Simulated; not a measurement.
## Moment against volume in CrWN2 (R3m)

The reference geometry is a structure from the Materials Project; nothing is relaxed.

The runs share LDA, 12×12×12 k mesh, Fermi–Dirac smearing of 0.03 eV. PAW means the program on its default frozen-core files; LAPW is all-electron LAPW. Site moments are integrated in spheres about the atoms, whose radii differ between the methods.

Input of the first run:

```yaml
crystal:
  lattice:
    - [1.4284568561, 0.8247199504, 5.3295469576]
    - [-1.4284568561, 0.8247199504, 5.3295469576]
    - [0.0, -1.6494399008, 5.3295469576]
  atoms:
    - { symbol: Cr, position: [0.167906, 0.167906, 0.167906], spin: 3.0 }
    - { symbol: W, position: [0.001612, 0.001612, 0.001612] }
    - { symbol: "N", position: [0.583049, 0.583049, 0.583049] }
    - { symbol: "N", position: [0.752632, 0.752632, 0.752632] }
magnetization:
  spin_polarized: true
kpoints:
  mp_grid: { grid: [12, 12, 12] }
scf:
  occupations: { method: fermi_dirac, width: 0.03 }
  lower_state_search: "off"
hamiltonian:
  xc: lda
  pseudopotentials: { kind: paw }
output:
  forces: true
  stress: true
  eigenvalues: true
  populations: true
```

Command: `dft run input.yaml --threads 2 --pin off --max-ram 6144MiB --backend cpu --events-out ev --progress --plain --runs-dir out`

The input for «volume scaled by 0.88» by LAPW differs from it in these lines, output keys apart:

```diff
-    - [1.4284568561, 0.8247199504, 5.3295469576]
-    - [-1.4284568561, 0.8247199504, 5.3295469576]
-    - [0.0, -1.6494399008, 5.3295469576]
+    - [1.3688673091, 0.7903159094, 5.1072194244]
+    - [-1.3688673091, 0.7903159094, 5.1072194244]
+    - [0.0, -1.5806318187, 5.1072194244]
-  pseudopotentials: { kind: paw }
+  pseudopotentials: { kind: all_electron, lapw: { basis_error: 0.001 } }
```

The cell shown is scaled evenly to other volumes, and every spin-polarised run starts from the same moments.

Task: Over V/V₀ from 0.7 to 1.2, do the moments collapse, and if so where?

Result: The moments are gone at V/V₀ = 0.94 (2 GPa) and below, and present from 1.0 (-21 GPa) upwards, where the largest is 0.20 μB at first. Between V/V₀ = 1.12 and 1.06 the largest moment drops from 2.23 to 1.37 μB.
| V/V₀ | Å³/atom | M PAW (μB/cell) | M LAPW (μB/cell) | largest site moment, PAW (μB) | P PAW (GPa) | P LAPW (GPa) | F − F(unpolarised), PAW (meV/atom) |
| --- | --- | --- | --- | --- | --- | --- | --- |
| 0.7 | 6.59 | 0.00 | 0.00 | 0.00 | 234.7 | 234.4 | 0 |
| 0.76 | 7.16 | 0.00 | – | 0.00 | 143.0 | – | 0 |
| 0.82 | 7.72 | 0.00 | 0.00 | 0.00 | 79.1 | 79.0 | 0 |
| 0.88 | 8.29 | 0.00 | 0.00 | 0.00 | 34.0 | 34.0 | 0 |
| 0.94 | 8.85 | 0.00 | – | 0.00 | 2.0 | – | 0 |
| 1 | 9.42 | 0.24 | 0.26 | 0.20 | -20.6 | -20.5 | 0 |
| 1.06 | 9.98 | 1.61 | – | 1.37 | -32.9 | – | -3 |
| 1.12 | 10.55 | 2.71 | – | 2.23 | -39.0 | – | -24 |
| 1.2 | 11.30 | 3.17 | – | 2.59 | -47.5 | – | -70 |

The PAW files were made with PBE; the program remakes their cores once for the run's functional and then keeps them frozen.  The runs typed with the search for lower states off end where their start leads. Spin–orbit coupling is left out although heavy atoms are present. These are results for the start and cell typed. The real compound can order otherwise, in a larger cell, or not at all, since semilocal functionals at zero temperature often overstate magnetism.

Time and hardware: 22 timed runs behind this (inputs of 4 atoms) needed 4.1 s to 10 min of wall time each (median 21 s), on 2 threads of Intel Xeon Platinum 8488C (Sapphire Rapids). The hosts were shared, and the program was a development build.
